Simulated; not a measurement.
**Mg (hcp): from the first guess to the electronic structure**

Task: find the zero-pressure cell of Mg (hcp) and describe its electrons. Whether the element takes this structure at low temperature is a separate question.

Computed with an electronic-structure code (DFT LDA, scalar-relativistic, plane waves, PAW, unless a step's input says otherwise).

**Measured values to compare with.**

Magnesium, hexagonal close-packed (P6₃/mmc)

Q: What is the spacing of the hexagonal planes?
A: STEM fringes in the Mg layers of a Mg/Co multilayer give c/2 = 0.26 ± 0.01 nm, matching bulk Mg [3]. This agrees with the hexagonal close-packed structure but is too coarse to test a computed c.

Q: How stiff is it?
A: Nanoindentation of a diamond-polished polycrystal gives a Young modulus of 38 ± 2 GPa [2], below the usual 45 GPa or so.

Q: How well does it conduct?
A: At room temperature, a film on glass has a resistivity of 5.69 ± 0.06 μΩ cm, above the usual 4.4 μΩ cm or so, probably because of surface oxide or impurities [1]. Phonons and defects supply all of this, so a static, perfect crystal would show none.

Q: What do core-level spectra show?
A: XPS of an argon-sputtered film puts Mg 2p at 48.7 eV [6], a doubtful value about 1 eV below the usual one. In ball-milled Mg(B₃H₈)₂–MgH₂, a small, broad X-ray absorption peak near 1300 eV is assigned to metallic Mg at the surface [5].

Q: How does its deposition compare with sodium's?
A: In tetrahydrofuran, cyclic voltammetry places Mg deposition 0.57 V above that of Na [4], which is not a difference of standard potentials.

Sources

[1] "The highly tunable Mg-Ni-H switchable mirror system" (2005, arXiv:cond-mat/0503147)
[2] "Enhancing Magnesium Bioactivity for Biomedical Applications: Effects of Laser Texturing and Sandblasting on Surface Properties" (2024, doi:10.3390/ma17204978)
[3] "Investigation of the thermal stability of Mg/Co periodic multilayers for EUV applications" (2011, arXiv:1112.1292)
[4] "Magnesium-Sodium Hybrid Battery With High Voltage, Capacity and Cyclability" (2018, doi:10.3389/fchem.2018.00611)
[5] "Thermal Conversion of Unsolvated Mg(B3H8)2 to BH4– in the Presence of MgH2" (2021, doi:10.1021/acsaem.1c00159)
[6] "Destabilized Passivation Layer on Magnesium-Based Intermetallics as Potential Anode Active Materials for Magnesium Ion Batteries" (2019, doi:10.3389/fchem.2019.00007)

The values used for the comparison:

“Thermoelastic equation of state and melting of Mg metal at high pressure and high temperature”, 2019, arxiv:1909.00645 quotes, for a powder of Mg at 300 K: lattice constant a 3.209 ± 0.002 Å; lattice constant c 5.211 ± 0.003 Å.

The results are compared with them further down.

## 1. The system as given

Symmetry: P6_3/mmc, No. 194, hexagonal system. Conventional cell: a = 3.210 Å, b = 3.210 Å, c = 5.213 Å, α = 90.00°, β = 90.00°, γ = 120.00°. Around Mg (site symmetry -6m2) lie 12 Mg at 3.20 to 3.21 Å.

Coordinates:

```xyz
2
Lattice="3.2100 0.0000 0.0000 -1.6050 2.7799 0.0000 0.0000 0.0000 5.2130" Properties=species:S:1:pos:R:3 pbc="T T T"
Mg    0.0000    1.8533    3.9098
Mg    1.6050    0.9266    1.3033
```

## 2. Relaxing cell and atoms

input.yaml

```yaml
crystal:
  lattice:
    - [3.21, 0.0, 0.0]
    - [-1.605, 2.7799415461, 0.0]
    - [0.0, 0.0, 5.21304]
  atoms:
    - { symbol: Mg, position: [0.3333333333, 0.6666666667, 0.75] }
    - { symbol: Mg, position: [0.6666666667, 0.3333333333, 0.25] }
basis:
  ecutwfc: 420
  ecutrho_ratio: 4
kpoints:
  mp_grid: { grid: [16, 16, 8] }
hamiltonian:
  xc: lda
scf:
  occupations: { method: gaussian, width: 0.05 }
output:
  forces: true
  stress: true
  eigenvalues: true
relax:
  f_tol: 0.01
  max_steps: 60
  cell: { stress_tol: 0.15 }
```

What it wrote, cut to the lines that bear on the results:

```text
Warning: RAYON_NUM_THREADS=4 ignored (pool sized by the plan → 4); use --threads N
[...]
Pseudopotentials: kind: paw
Pseudopotential: Mg, paw, valence charge 10, recommended cutoff 420 eV (normal), Mg.paw
Functional definition: SPW92
[...]
Crystal: 2 atoms, lattice volume = 46.519 Å³
Basis set: ecut = 420 eV, 941 PW (Γ)
Bands: 14, of which v1, the nominal top of the filled ones, is band 10 counted from 1 (9 counted from 0)
Symmetry: 24 space group operations
Space group: P63/mmc (ITA 194), of the structure as read, at distance tolerance 3.6e-5 Å
k-points: 150 of 2048
[...]
SCF iter   1: F=—  HF=-3803.181898 eV  |F-HF|=—  |Δ(HF+E_count)|=         —  Δρ=6.04e-3  dr2=6.01e-3  ethr=1.77e-3  ⟨swp⟩=5.9  Hψ=10949  notcnv=0
[...]
relax step   1: F+E_penalty+E_count = -3803.17424513 eV  Δ(F+E_penalty+E_count) = +0.000e0 eV  max|allowed force component| = 1.041e-16 eV/Å  Δτ_max = 0.0000 Å  P = -2.516 GPa  Ω = 46.519 Å³  (6 SCF iters, dr2 threshold 1.00e-7 eV, accepted)
[...]
relax step   3: F+E_penalty+E_count = -3803.20208455 eV  Δ(F+E_penalty+E_count) = -1.437e-3 eV  max|allowed force component| = 7.864e-17 eV/Å  Δτ_max = 0.0000 Å  P = +0.087 GPa  Ω = 43.144 Å³  energy of the carried Pulay correction = +6.994e-5 eV  (3 SCF iters, dr2 threshold 2.00e-7 eV, accepted)
[...]
relax step   4: F+E_penalty+E_count = -3803.20202985 eV  Δ(F+E_penalty+E_count) = +5.470e-5 eV  max|allowed force component| = 7.864e-17 eV/Å  Δτ_max = 0.0000 Å  P = +0.086 GPa  Ω = 43.144 Å³  stress off target by 9.46e-2 GPa  SCF on the basis re-selected at this cell (its energy is not [...]
SCF converged after 3 iterations
Free energy (F): -3803.202030 eV
[...]
E sigma→0 (E₀):  -3803.201444 eV
Entropy (-TS):   -0.001172 eV (-0.586 meV/atom)
Fermi energy:    5.991141 eV
[...]
--- Forces (eV/Å), atoms counted from 1 ---
  atom   1  Mg     0.00000000     0.00000000    -0.00000000
  atom   2  Mg     0.00000000    -0.00000000     0.00000000
[...]
--- Stress (GPa, compression-positive) ---
        0.094576       0.000000       0.000000
       -0.000000       0.094576       0.000000
        0.000000       0.000000       0.068602
  P = ⅓ Tr σ = 0.0859 GPa (0.859 kbar)
--- Band table (eV; the first three rows and the last of 150) ---
  k-point 0: bands = ["-69.2749", "-69.2704", "-36.7234", "-36.6864", "-36.6864", "-36.6801", "-36.6798", "-36.6798", "-1.2107", "4.2817", "4.7854", "17.1342", "17.1342", "17.2834"]
[...]
--- Relaxed structure (3 steps of the walk, 3 accepted, 1 SCFs on fresh bases) ---
  F+E_penalty+E_count = -3803.20202985 eV   max|allowed force component| = 7.864e-17 eV/Å   (the final SCF, on the basis selected at the relaxed cell)
  cell:  # Å, volume = 43.1436 Å³
    - [3.1396275453373272, 3.667135742083572e-33, 0.0]
    - [-1.5698137726686636, 2.718997212683505, -3.2750774840130934e-33]
    - [0.0, -6.1415355841075366e-33, 5.05393247282565]
  atoms:
    - { symbol: Mg, position: [0.3333333333333333, 0.6666666666666666, 0.7500000000000001] }
    - { symbol: Mg, position: [0.6666666666666665, 0.3333333333333333, 0.25] }
```

Wall time 2.4 s (4 threads of an x86-64 CPU, shared host); peak memory 0.51 GiB.

Step by step:

| step | energy from step 1 (meV/atom) | largest force component (eV/Å) | pressure (GPa) | volume (Å³/atom) |
| --- | --- | --- | --- | --- |
| 1 | 0.0 | 0.000 | -2.52 | 23.260 |
| 2 | -13.2 | 0.000 | -0.60 | 21.957 |
| 3 | -13.9 | 0.000 | 0.09 | 21.572 |
| 4 | -13.9 | 0.000 | 0.09 | 21.572 |

Step 1 is the start. Step 4 repeats the geometry before it on a plane-wave basis chosen anew for the final cell, which leaves the energy as it was. The run keeps the 24 symmetry operations that it found, so it can't reach a distortion that breaks them.

Result: volume 21.572 Å³/atom, pressure 0.09 GPa, no gap.

## 3. The cell, before and after

The cell before and after:

| cell as typed | before | after | change |
| --- | --- | --- | --- |
| a (Å) | 3.210 | 3.140 | -2.2 % |
| b (Å) | 3.210 | 3.140 | -2.2 % |
| c (Å) | 5.213 | 5.054 | -3.1 % |
| volume (Å³/atom) | 23.260 | 21.572 | -7.3 % |
| shortest distance (Å) | 3.198 | 3.110 | -2.8 % |
| space group | P6_3/mmc | P6_3/mmc | same |

## 4. The electronic structure

input.yaml

```yaml
crystal:
  lattice:
    - [3.1396275453, 0.0, 0.0]
    - [-1.5698137727, 2.7189972127, 0.0]
    - [0.0, 0.0, 5.0539324728]
  atoms:
    - { symbol: Mg, position: [0.3333333333, 0.6666666667, 0.75] }
    - { symbol: Mg, position: [0.6666666667, 0.3333333333, 0.25] }
basis:
  ecutwfc: 420
  ecutrho_ratio: 4
kpoints:
  mp_grid: { grid: [16, 16, 8] }
  band_path:
    path:
      - [[0.0, 0.0, 0.0], [0.5, 0.0, 0.0], [0.33333333, 0.33333333, 0.0], [0.0, 0.0, 0.0], [0.0, 0.0, 0.5], [0.5, 0.0, 0.5], [0.33333333, 0.33333333, 0.5], [0.0, 0.0, 0.5]]
      - [[0.5, 0.0, 0.5], [0.5, 0.0, 0.0]]
      - [[0.33333333, 0.33333333, 0.5], [0.33333333, 0.33333333, 0.0]]
    npoints: 14
hamiltonian:
  xc: lda
scf:
  occupations: { method: gaussian, width: 0.05 }
output:
  forces: true
  stress: true
  eigenvalues: true
  populations: true
  dos: { projected: true, de: 0.02, nscf_kmesh: { grid: [24, 24, 12] } }
  bader: true
```

What it wrote, cut to the lines that bear on the results:

```text
Warning: RAYON_NUM_THREADS=4 ignored (pool sized by the plan → 4); use --threads N
[...]
[... 3 set-up lines as earlier in the session ...]
[...]
Crystal: 2 atoms, lattice volume = 43.144 Å³
Basis set: ecut = 420 eV, 845 PW (Γ)
Bands: 14, of which v1, the nominal top of the filled ones, is band 10 counted from 1 (9 counted from 0)
[... 1 set-up line as earlier in the session ...]
Space group: P63/mmc (ITA 194), of the structure as read, at distance tolerance 3.5e-5 Å
k-points: 150 of 2048
[...]
SCF iter   1: F=—  HF=-3803.210252 eV  |F-HF|=—  |Δ(HF+E_count)|=         —  Δρ=6.49e-3  dr2=6.28e-3  ethr=1.77e-3  ⟨swp⟩=5.7  Hψ=10955  notcnv=0
[...]
SCF iter   6: F=-3803.202030 eV  HF=-3803.202030 eV  |F-HF|=9.14e-11  |Δ(HF+E_count)|=   6.91e-9  Δρ=3.91e-7  dr2=5.44e-11  ethr=2.91e-11  ⟨swp⟩=1.9  Hψ=6546  notcnv=0
[...]
E sigma→0 (E₀):  -3803.201444 eV
Entropy (-TS):   -0.001172 eV (-0.586 meV/atom)
Fermi energy:    5.991140 eV
[...]
--- Forces (eV/Å), atoms counted from 1 ---
  atom   1  Mg     0.00000000     0.00000000     0.00000000
  atom   2  Mg    -0.00000000    -0.00000000    -0.00000000
[...]
--- Stress (GPa, compression-positive) ---
        0.094570      -0.000000       0.000000
        0.000000       0.094570       0.000000
        0.000000       0.000000       0.068596
  P = ⅓ Tr σ = 0.0859 GPa (0.859 kbar)
--- Band table (eV; the first three rows and the last of 150) ---
  k-point 0: bands = ["-69.2749", "-69.2704", "-36.7235", "-36.6864", "-36.6864", "-36.6801", "-36.6798", "-36.6798", "-1.2107", "4.2817", "4.7854", "17.1342", "17.1342", "17.2834"]
[...]
--- Löwdin populations: 2 sites ---
  site symbol       q [e]
     0     Mg      9.4702
     1     Mg      9.4702
  spilling = 0.052982 (of n_electrons = 20.000000)
--- Bader charges: 2 sites ---
  site symbol  charge [e]  shift [e]
     0     Mg      0.0000     0.0000
     1     Mg      0.0000     0.0000
  estimated error of the sums over rays = 5.6e-5 e
```

It took 3.4 s on 4 threads of an x86-64 CPU, shared host; peak memory 0.5 GiB.

Result: volume 21.572 Å³/atom, pressure 0.09 GPa, no gap.

Band energies at the corners of the path (eV from the Fermi level), the three nearest on each side:

| point | filled | empty |
| --- | --- | --- |
| Γ | -7.20 -1.71 -1.21 |  |
| M | -2.25 -2.24 |  |
| K | -0.69 -0.66 -0.66 |  |
| A | -5.73 -5.73 |  |
| L | -1.16 -0.48 -0.48 |  |
| H |  | 0.17 0.17 0.66 |

Empty levels over 1.6 eV, where the set of bands solved is no longer complete, are left out.

Where fewer filled levels are listed, no further ones lie within 9 eV under the Fermi level in the band file.

Bands that cross the Fermi level on the path (counted from 0), with the number of crossings: 8: 3, 9: 7, 10: 9, 11: 3.

Counts of states by energy window, in eV from the Fermi level:

| from | to | total | Mg 3s |
| --- | --- | --- | --- |
| -7 | -6 | 0.23 | 0.23 |
| -6 | -5 | 0.38 | 0.38 |
| -5 | -4 | 0.49 | 0.48 |
| -4 | -3 | 0.59 | 0.54 |
| -3 | -2 | 0.69 | 0.55 |
| -2 | -1 | 0.81 | 0.44 |
| -1 | 0 | 0.76 | 0.27 |
| 0 | 1 | 0.87 | 0.31 |

The projection uses the shells of the potentials' files: it has no valence p orbitals on Mg, so such weight is missing from the shares.

## 5. What came out

| quantity | value |
| --- | --- |
| space group | P6_3/mmc (No. 194) |
| conventional cell | a = 3.140 Å, b = 3.140 Å, c = 5.054 Å, α = 90.00°, β = 90.00°, γ = 120.00° |
| volume | 21.572 Å³/atom |
| pressure | 0.09 GPa |
| gap | none (metal) |
| states at the Fermi level | 0.74 per eV per cell |

What this shows: From the first run shown, the volume went from 23.26 to 21.57 Å³/atom (-7.3 %) in one relaxation, where the pressure is zero within 0.09 GPa. It comes out metallic. Against the measured lattice constant a of Mg, 3.209 Å (300 K; powder; quoted in “Thermoelastic equation of state and melting of Mg metal at high pressure and high temperature”, 2019, arxiv:1909.00645), the calculated 3.140 Å is off by -2.2 %. The calculation is for 0 K without zero-point motion. A measured lattice constant c of Mg is 5.211 Å (300 K; powder; quoted in “Thermoelastic equation of state and melting of Mg metal at high pressure and high temperature”, 2019, arxiv:1909.00645); the calculated 5.054 Å misses it by -3.0 %. 2 values of this kind are on record (5.211 to 5.213 Å); this one was drawn at random, those with a stated uncertainty first.
